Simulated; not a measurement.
The system is SrFeO3.

```
Sr Fe O
1.0
     3.82881    0.00000    0.00000
     0.00000    3.82881    0.00000
     0.00000    0.00000    3.82881
Sr Fe O
1 1 3
Direct
  0.00000 0.00000 0.00000
  0.50000 0.50000 0.50000
  0.50000 0.50000 0.00000
  0.50000 0.00000 0.50000
  0.00000 0.50000 0.50000
```

The cell is a database's computed one.

- Program: an electronic-structure code
- Task: relaxation of cell and atoms
- Functional: BLYP
- Potentials or basis: built-in PAW
- Cutoff: 420 eV (not typed: the program's choice for these potentials)
- k mesh: 7 × 7 × 7
- Occupations: fermi-dirac, width 0.05 eV
- Spin: collinear spin, ferromagnetic start
- Starting moments: [0.0, 3.0, 0.0, 0.0, 0.0] μB

At the start: volume 11.23 Å³/atom.

Problem. Where does the relaxation end?

Solution. It ends after 8 steps and the volume is 11.79 Å³/atom (+5.0 %); space group Pm-3m (No. 221, to 0.05 Å); moment 3.56 μB per cell.

The path:
| step | energy change (eV) | largest force (eV/Å) | volume (Å³) |
| --- | --- | --- | --- |
| 1 | 0.0000 | 0.0000 | 56.13 |
| 2 | -0.0312 | 0.0000 | 57.62 |
| 3 | -0.0332 | 0.0000 | 58.35 |
| 4 | -0.0325 | 0.0000 | 58.59 |
| 5 | -0.0323 | 0.0000 | 58.64 |
| 6 | -0.0472 | 0.0000 | 58.64 |
| 7 | -0.0462 | 0.0000 | 58.94 |
| 8 | -0.0478 | 0.0000 | 58.94 |

Final structure:
```yaml
crystal:
  lattice:
    - [3.89172, 0.00000, 0.00000]
    - [0.00000, 3.89172, 0.00000]
    - [0.00000, 0.00000, 3.89172]
  atoms:
    - { symbol: Sr, position: [0.00000, 0.00000, 0.00000] }
    - { symbol: Fe, position: [0.50000, 0.50000, 0.50000] }
    - { symbol: O, position: [0.50000, 0.50000, 0.00000] }
    - { symbol: O, position: [0.50000, 0.00000, 0.50000] }
    - { symbol: O, position: [0.00000, 0.50000, 0.50000] }
```

Caveat: the plane-wave basis is chosen anew once the cell has moved, so the energies of steps on either side of that aren't comparable; the pressure holds a Pulay correction of +0.7 GPa for the finite cutoff; a cell with one magnetic atom can't hold antiferromagnetic order, which such compounds often take; the PAW data sets come from PBE, with cores solved anew for the run's functional, which leaves a small shift of forces and pressure.

Timing: a run of the BLYP cell relaxation behind this (5 atoms in its input) took 36 s of wall time on one thread of Intel Xeon at 2.3 GHz, with a peak memory of 0.41 GiB. Launch command: `dft run input.yaml --threads 1 --pin off --max-ram 3584MiB --backend cpu --events-out ev --progress --plain --runs-dir out`. The host was shared, and the program was a development build.
